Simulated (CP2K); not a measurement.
Runs of CP2K 2026.2 on KF (Carobbiite). Symmetry: Fm-3m, No. 225, cubic system. The conventional cell has a = 5.344 Å, b = 5.344 Å, c = 5.344 Å, α = 90.00°, β = 90.00°, γ = 90.00°. K (site symmetry m-3m) has 6 F at 2.67 Å as nearest neighbours. F (site symmetry m-3m) is surrounded by 6 K at 2.67 Å. 

```tsv
task	level	potentials or basis	cell	k mesh	smearing	EPS_DEFAULT	k points reduced by the point group	NGRIDS	points a segment of the path (NPOINTS)	bands added on the path	gap on the mesh (eV)	pressure (GPa)
band structure	PBE	POTENTIAL_UZH K GTH-PBE-q9, F GTH-PBE-q7; TZVP-MOLOPT-PBE-GTH basis	as given	9 × 9 × 9	fermi-dirac 0.01 eV	1.0E-9	yes	4	6	6	6.16	1.5
relaxation of cell and atoms	RPBE+D3(BJ)+ATM	POTENTIAL_UZH K GTH-PBE-q9, F GTH-PBE-q7; DZVP-MOLOPT-PBE-GTH basis	relaxed	7 × 7 × 7	fermi-dirac 0.05 eV	1.0E-10	-	5	-	-	7.61	0.0
band structure	LDA	GTH_POTENTIALS K GTH-PADE-q9, F GTH-PADE-q7; TZVP-MOLOPT-PBE-GTH basis	as given	9 × 9 × 9	fermi-dirac 0.05 eV	1.0E-9	yes	5	10	2	5.80	(c)
band structure	PBEsol	POTENTIAL_UZH K GTH-PBE-q9, F GTH-PBE-q7; TZVP-MOLOPT-PBE-GTH basis	as given	9 × 9 × 9	fermi-dirac 0.0259 eV	1.0E-9	yes	4	10	4	(a)	-0.4
relaxation of cell and atoms	RPBE+D3	POTENTIAL_UZH K GTH-PBE-q9, F GTH-PBE-q7; DZVP-MOLOPT-PBE-GTH basis	relaxed	7 × 7 × 7	fermi-dirac 0.05 eV	1.0E-10	-	5	-	-	5.82	0.0
relaxation of cell and atoms	RPBE+D3(BJ)	POTENTIAL_UZH K GTH-PBE-q9, F GTH-PBE-q7; DZVP-MOLOPT-PBE-GTH basis	relaxed	7 × 7 × 7	fermi-dirac 0.05 eV	1.0E-10	-	5	-	-	(b)	0.0
band structure	TB-mBJ	POTENTIAL_UZH K GTH-PBE-q9, F GTH-PBE-q7; TZVP-MOLOPT-PBE-GTH basis	as given	9 × 9 × 9	fermi-dirac 0.0259 eV	1.0E-10	yes	4	10	4	7.17	-
band structure	r2SCAN	POTENTIAL_UZH K GTH-SCAN-q9, F GTH-SCAN-q7; TZVP-MOLOPT-SCAN-GTH basis	as given	9 × 9 × 9	fermi-dirac 0.05 eV	1.0E-9	yes	4	10	6	(d)	-0.3
```

Alike in all rows: no spin polarisation.

**Question.** Fill in the values left out.

**Answer.** (a) 6.00; (b) 7.63; (c) -3.6; (d) 6.83.

Caveats: the basis of atomic orbitals isn't converged, which shifts pressures, moduli and gaps; the potentials were made for another functional, which shifts forces and pressure (some runs); an odd mesh through Γ misses points on the zone boundary, where band edges often lie (some runs); the run breaks the cell's symmetry a little (some runs); more than 0.5 GPa of stress was left at the end, so the final cell isn't listed (some runs); this is a model potential without an energy functional, so only levels have meaning (some runs).

Not every run made on this cell is shown here.

Run times: 8 timed runs behind this (inputs of 2 atoms) took 76 s to 10 min of wall time each (median 3.1 min), on one thread of various Arm Neoverse and Intel Xeon processors. Of these: LDA band structure, 76 s; PBE band structure, 1.8 min; PBEsol band structure, 1.8 min; RPBE+D3 cell relaxation, 3.4 min; RPBE+D3(BJ) cell relaxation, 5.9 min; TB-mBJ band structure, 10 min. Launch command of the longest: `OMP_NUM_THREADS=1 cp2k.psmp -i kf_bands.inp -o kf_bands.out`. Each time covers all that its run computed. The hosts were shared, so the times are rough.
